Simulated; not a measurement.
# HBr: an axial (c/a) deformation path

An exercise on one series of results from a longer session: the logs are not shown, and one member is left open.

Computed with an electronic-structure code (DFT r2SCAN, scalar-relativistic, plane waves, PAW, unless a step's input says otherwise).

## The system as given

The structure is orthorhombic, space group Cmc2_1 (No. 36). The conventional cell has a = 6.120 Å, b = 5.440 Å, c = 5.614 Å, α = 90.00°, β = 90.00°, γ = 90.00°. H (site symmetry m) has 1 Br at 1.38 Å in its first shell of neighbours. Br (site symmetry m) has 1 H at 1.38 Å in its first shell of neighbours.

Coordinates:

```
CELL_PARAMETERS angstrom
3.06000 -2.72000 0.00000
3.06000 2.72000 0.00000
0.00000 0.00000 5.61400
ATOMIC_POSITIONS crystal
H 0.92500 0.07500 0.82100
H 0.07500 0.92500 0.32100
Br 0.75000 0.25000 0.00000
Br 0.25000 0.75000 0.50000
```

No relaxation comes first: the listed cell is the starting point.

Set-up of the first run:

input.yaml reads:

```yaml
crystal:
  lattice:
    - [3.06, -2.72, 0.0]
    - [3.06, 2.72, 0.0]
    - [0.0, 0.0, 5.614]
  atoms:
    - { symbol: H, position: [0.925, 0.075, 0.821] }
    - { symbol: H, position: [0.075, 0.925, 0.321] }
    - { symbol: Br, position: [0.75, 0.25, 0.0] }
    - { symbol: Br, position: [0.25, 0.75, 0.5] }
basis:
  ecutwfc: 500
kpoints:
  mp_grid: { grid: [6, 6, 6] }
hamiltonian:
  xc: r2scan
scf:
  occupations: { method: gaussian, width: 0.05 }
output:
  forces: true
  stress: true
  eigenvalues: true
```

Command:

```console
dft run input.yaml --threads 1 --pin off --max-ram 2560MiB --backend cpu --events-out ev --progress --plain --runs-dir out
```

Among the steps run: The undisturbed cell; ρ = 0.850; At ρ = 1.200; ρ = 0.920; Point ρ = 1.100; Point ρ = 0.960; Point ρ = 1.050; ρ = 0.800; At ρ = 1.300.

One table of the session follows, with a row left open; its other results are not shown here.

It belongs to the step «The scan collected». The scan, with free energies counted from the undisturbed cell:

```
    ρ  ΔE (meV/atom)  pressure (GPa)  gap on the mesh (eV)
0.800           52.5             4.9                  5.76
0.850           38.1             4.4                  5.69
0.920           18.2             3.5                  5.58
0.960            8.2             3.0                  5.50
1.000            0.0             2.4                  5.41
1.050           -6.9             1.8                  5.28
1.100              ?               ?                     ?
1.200            0.3            -0.1                  4.76
1.300           31.1            -1.2                  4.32
```

Q: Estimate the row for ρ = 1.100 from the others.

Worked estimate for «ΔE (meV/atom)». A straight line through the neighbours (1.050, -6.9) and (1.200, 0.3) gives -6.9 + (0.3 + 6.9) × (1.100 − 1.050) / (1.200 − 1.050) = -4.5; a parabola fitted to 4 rows on both sides gives -9.7.

The run gave: ΔE (meV/atom): -9.4; pressure (GPa): 1.1; gap on the mesh (eV): 5.13. In «ΔE (meV/atom)» the line misses by +4.9 and the parabola by -0.3.

Cost: 8 of the runs behind this (r2SCAN single point; inputs of 4 atoms) took 15 to 17 s of wall time each (median 16 s), on one thread of Arm Neoverse V1. The hosts were shared, and the program was a development build.
